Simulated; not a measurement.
Stress against strain in C

```
CELL_PARAMETERS angstrom
1.22803 0.70900 3.34701
-1.22803 0.70900 3.34701
0.00000 -1.41800 3.34701
ATOMIC_POSITIONS crystal
C 0.16400 0.16400 0.16400
C 0.83600 0.83600 0.83600
```

Atom numbers follow the list: C1, C2.

Conventional cell: a = 2.456 Å, b = 2.456 Å, c = 10.041 Å, α = 90.00°, β = 90.00°, γ = 120.00°. C (atom 1) is surrounded by 3 C at 1.42 Å.

The cell is COD entry 1200018, as deposited and not checked against the literature; nothing was relaxed. It is an old determination, and later ones may differ.

All numbers below come from DFT, PBEsol, all-electron LAPW, scalar-relativistic.

Numerical set-up: a Γ-centred 17×17×17 k mesh, Fermi–Dirac smearing of 0.03 eV, basis error target 0.5 meV/atom, no spin polarisation.

The strain is applied along the Cartesian axes of the cell as listed (the other components stay zero). Fractional coordinates are held (clamped ions).

σ is the change of stress from the unstrained cell, whose pressure is 1.11 GPa (positive in compression); in σ tension is positive, so slopes are stress–strain coefficients at that pressure.

Only quantities that a quadratic follows smoothly over the whole series are listed; rougher ones are left out.

| εzz | σzz (GPa) | σxx (GPa) |
| --- | --- | --- |
| -0.0200 | -0.69 | 0.02 |
| -0.0100 | -0.32 | 0.01 |
| 0.0000 | 0.00 | 0.00 |
| 0.0200 | 0.52 | -0.01 |

**Question.** Fit the series and read off the stiffness at zero strain.

**Answer.** Least-squares fits y = p0 + p1 x + p2 x² to the rows give σzz (GPa): p1 = 30.2, p2 = -220; σxx (GPa): p1 = -0.759, p2 = 11. So C33 = 30 GPa and C13 = -1 GPa, for these axes.

**Question.** One run, at εzz = 0.0100, is withheld. Predict its row.

**Answer.** The fits give 0.28, -0.01; the run gave 0.28, -0.01.

Timing: 5 timed runs behind this (inputs of 2 atoms) needed 24 to 56 s of wall time each (median 25 s), on one thread of Arm Neoverse V2 or Intel Xeon 6975P-C (Granite Rapids). Launch command: `dft run input.yaml --threads 1 --pin off --max-ram 3072MiB --backend cpu --events-out ev --progress --plain --runs-dir out`. The hosts were shared, so the times are rough. The program was a development build.
